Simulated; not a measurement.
# Ba₄Sb₂O: the relaxed cell by functional

The starting cell is an entry of the Crystallography Open Database (1996):

```
Ba Sb O
1.0
    -2.55800    2.55800    8.97300
     2.55800   -2.55800    8.97300
     2.55800    2.55800   -8.97300
Ba Sb O
4 2 1
Direct
  0.32751 0.32751 0.00000
  0.67249 0.67249 0.00000
  0.50000 0.00000 0.50000
  0.00000 0.50000 0.50000
  0.13680 0.13680 0.00000
  0.86320 0.86320 0.00000
  0.50000 0.50000 0.00000
```

Atoms and cell were relaxed at zero pressure with plane-wave PAW DFT (one set of PAW datasets, made under PBE, for all functionals; 420 eV; 6×6×6 Γ-centred mesh, fermi-dirac occupations of width 0.020 eV; no spin polarisation, no spin-orbit coupling, no dispersion correction), keeping the symmetry (I4/mmm, No. 139).

Task: Which functional gives the smallest cell, and how wide is the spread?

Result: The relaxed conventional cells:

| functional | a (Å) | c (Å) | volume (Å³/atom) | formation energy (eV/atom) |
| --- | --- | --- | --- | --- |
| LDA | 5.151 | 17.838 | 33.81 | -1.654 |
| PBEsol | 5.202 | 18.076 | 34.94 | -1.568 |
| PBE | 5.285 | 18.424 | 36.75 | -1.539 |
| the entry | 5.116 | 17.946 | 33.55 | – |

LDA gives the smallest volume and PBE the largest, 8.7 % more, the usual order, since LDA overbinds and PBE's gradient terms loosen the lattice. Against the entry's volume: LDA +0.8 %, PBEsol +4.1 %, PBE +9.5 %. No verdict is drawn from this: the entry lies outside the span from LDA to PBE, so the entry may be off as well as the functionals. The formation energies span 0.11 eV an atom, lowest under LDA.

Caveats: each relaxation keeps the start's symmetry, so a distorted cell may lie lower; computed cells are at 0 K with fixed nuclei, while the entry holds thermal expansion, often some tenths of a per cent in volume and more in soft crystals; the relaxed cell lies far from the entry, by an error of the functional or of the entry; formation energies are at zero smearing against the elements' usual phases under the same functional, gases as free molecules, uncorrected.

Timing: 4 timed runs behind this (inputs of 7 atoms) needed 38 to 64 s of wall time each, on 2 threads of Intel Xeon Platinum 8488C (Sapphire Rapids). Launch command: `dft run input.yaml --threads 2 --pin off --max-ram 5632MiB --backend cpu --events-out ev --progress --plain --runs-dir out`. The hosts were shared, so the times are rough. The program was a development build.
